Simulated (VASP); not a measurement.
A run of VASP 6.6.1:

INCAR

```
PREC = Accurate
ENCUT = 680
EDIFF = 1E-6
ISMEAR = -1
SIGMA = 0.02
LREAL = False
LASPH = True
NELM = 80
ALGO = Normal
ISIF = 3
LWAVE = False
LCHARG = False
GGA = PE
IVDW = 4
IBRION = 2
NSW = 40
EDIFFG = -0.01
```

Contents of KPOINTS:

```
regular mesh
0
Gamma
  9 9 8
```

The input POSCAR:

```
TaRu
1.0
    3.0530000000      0.0000000000      0.0000000000
    0.0000000000      3.0530000000      0.0000000000
    0.0000000000      0.0000000000      3.3890000000
Ta Ru
1 1
Direct
    0.5000000000      0.5000000000      0.5000000000
    0.0000000000      0.0000000000      0.0000000000
```

Potentials or basis: VASP PAW PBE potentials, release 64 (Ta_sv_GW, Ru_sv_GW).

The run is started by

```console
$ cat potpaw_PBE.64/Ta_sv_GW/POTCAR potpaw_PBE.64/Ru_sv_GW/POTCAR > POTCAR
$ mpirun -np 1 vasp_std > vasp.out
```

Hardware: 1 thread of Intel(R) Xeon(R) Platinum 8488C (Sapphire Rapids) (shared host).

Question: How long does it take, and how much memory?

Answer: Wall time 6.6 min on 1 thread of Intel(R) Xeon(R) Platinum 8488C (Sapphire Rapids), on a shared host, peak memory 0.25 GiB. Counts: scf iterations 79, k points 75, ion steps 11.
